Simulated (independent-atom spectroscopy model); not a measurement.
Peak areas are calculated for a homogeneous solid (computed cross sections, dipole angular factors, TPP-2M paths, tabulated binding energies of the elements, no chemical shifts). The TPP-2M gap parameter is set to 0, which shortens the paths if the solid is an insulator. At this photon energy non-dipole terms are ignored and TPP-2M is extrapolated. Listed are full shells bound by more than 14 eV, with kinetic energy above 150 eV and area above 1 % of the strongest (a doublet is listed only if both partners pass the cuts on binding and kinetic energy, and then whole if its stronger partner passes 1 %); Auger lines and the 2s levels of N, O and F are left out, and shallow levels are bands in real solids. Conditions: photon energy 9251.7 eV, 60° between source and analyser; density 5.474 g/cm³.

Task: Every element of the compound shows at least one peak. Which elements are present, and in what ratio?

| binding energy (eV) | relative intensity |
| --- | --- |
| 30.8 | 1.0 |
| 32.6 | 0.57 |
| 56.4 | 1.4 |
| 75.1 | 3.2 |
| 77.3 | 1.8 |
| 122.5 | 7.8 |
| 160.7 | 10.5 |
| 166.5 | 5.8 |
| 229.6 | 18.1 |
| 360.6 | 7.0 |
| 376.1 | 4.0 |
| 466.6 | 8.4 |
| 932.7 | 23.0 |
| 952.3 | 12.6 |
| 1096.7 | 49.1 |
| 1433.9 | 66.5 |
| 1474.3 | 36.9 |
| 1652.0 | 100.0 |
| 2371.0 | 37.6 |
| 2465.0 | 21.1 |
| 2698.0 | 37.1 |
| 8979.0 | 50.4 |

In this model the signal per atom, relative to the largest, is 1.00 for the peak at 2371.0, 0.447 for the peak at 8979.0, 0.665 for the peak at 1652.0.

Result: NbCu₃Se₄. Assignments: 30.8 Nb 4p3/2, 32.6 Nb 4p1/2, 56.4 Nb 4s, 75.1 Cu 3p3/2, 77.3 Cu 3p1/2, 122.5 Cu 3s, 160.7 Se 3p3/2, 166.5 Se 3p1/2, 229.6 Se 3s, 360.6 Nb 3p3/2, 376.1 Nb 3p1/2, 466.6 Nb 3s, 932.7 Cu 2p3/2, 952.3 Cu 2p1/2, 1096.7 Cu 2s, 1433.9 Se 2p3/2, 1474.3 Se 2p1/2, 1652.0 Se 2s, 2371.0 Nb 2p3/2, 2465.0 Nb 2p1/2, 2698.0 Nb 2s, 8979.0 Cu 1s. Intensity over signal per atom gives Nb 37.6/1.00 ≈ 38, Cu 50.4/0.447 ≈ 110, Se 100.0/0.665 ≈ 150, in the ratio 1 : 3 : 4.
